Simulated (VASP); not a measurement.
A run of VASP 6.6.1 is set up as follows.

File INCAR:

```
PREC = Accurate
ENCUT = 520
EDIFF = 1E-6
ISMEAR = 0
SIGMA = 0.025
LREAL = F
LASPH = T
NELM = 60
ALGO = Fast
ISIF = 2
LWAVE = F
LCHARG = T
GGA = PE
LELF = T
LVHAR = T
```

Contents of KPOINTS:

```
Automatic mesh
0
Gamma
  10 10 10
```

File POSCAR:

```
SiC
1.0
    0.0000000000      2.1790000000      2.1790000000
    2.1790000000      0.0000000000      2.1790000000
    2.1790000000      2.1790000000      0.0000000000
Si C
1 1
Direct
    0.0000000000      0.0000000000      0.0000000000
    0.7500000000      0.7500000000      0.7500000000
```

Potentials or basis: VASP PAW PBE potentials, release 64 (Si, C).

The run is started by

```bash
$ cat potpaw_PBE.64/Si/POTCAR potpaw_PBE.64/C/POTCAR > POTCAR
$ mpirun -np 1 vasp_std > vasp.out
```

Problem. Estimate the band gap on the k mesh.

Solution. 1.36 eV, indirect (least direct gap 4.54 eV).

Problem. What does it give for the pressure?

Solution. 3.2 GPa.

**Experimental background.**

“Insight into the structural, elastic and electronic properties of a new orthorhombic 6O-SiC polytype”, 2020, pmc:7200658 quotes, for a bulk crystal of SiC: band gap 2.4 eV (indirect).

A measured gap of SiC is 2.4 eV (indirect; quoted in “Insight into the structural, elastic and electronic properties of a new orthorhombic 6O-SiC polytype”, 2020, pmc:7200658); the calculated 1.36 eV misses it by -1.04 eV. The value is that of PBE on a finite k mesh, which can miss the band edges, without temperature or zero-point motion. Semilocal functionals fall short of measured gaps as a rule.

The PBE single point behind this (2 atoms in its input) took 8.7 s of wall time on one MPI rank of Intel Xeon Platinum 8488C (Sapphire Rapids). The host was shared with other jobs, which can slow a run.
